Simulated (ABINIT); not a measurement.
ZrO2:

```
Zr O
1.0
     0.00000    2.54507    2.54507
     2.54507    0.00000    2.54507
     2.54507    2.54507    0.00000
Zr O
1 2
Direct
  0.00000 0.00000 0.00000
  0.75000 0.75000 0.75000
  0.25000 0.25000 0.25000
```

Measurements of this composition are mostly on another form, of space group No. 14.

Base run:

```yaml
Program: ABINIT 10.8.3 (patched build)
Functional: revPBE
Potentials_or_basis: JTH PAW PBE v2.0
Cutoff: 626 eV
k_mesh: 9 × 9 × 9
Occupations: fermi-dirac, width 0.05 eV
Spin: no spin polarisation
```

Its results: band gap on the k mesh 3.44 eV, indirect (least direct gap 3.92 eV); pressure 6.4 GPa.

Q: After a change of settings the same cell gave: band gap on the k mesh 3.29 eV, indirect (least direct gap 3.78 eV); pressure -9.9 GPa. Which change was it?
A. functional from revPBE to AM05
B. functional from revPBE to PBEsol; k mesh from 9 × 9 × 9 to 4 × 4 × 4
C. functional from revPBE to PBEsol; potentials or basis from JTH PAW PBE v2.0 to PseudoDojo NC SR PBEsol v0.4 stringent; cutoff from 626 eV to 1252 eV
D. functional from revPBE to LDA-PZ; potentials or basis from JTH PAW PBE v2.0 to JTH PAW LDA v2.0

A: D.

Caveats: the PAW data sets were made with another functional, which shifts forces and pressure a little (some runs).

Runs at the PBE level aren't shown here.

Cost: 9 timed runs behind this (inputs of 3 atoms) took 15 s to 4.4 min of wall time each (median 63 s), on one thread of Arm Neoverse V1. Among them: PBEsol single point (2 runs), 15 s each; LDA-PZ band structure, 60 s; revPBE band structure, 63 s; AM05 band structure, 67 s; PBEsol band structure, 4.4 min. The times give a sense of scale, and aren't a controlled comparison. The hosts were shared with other jobs.
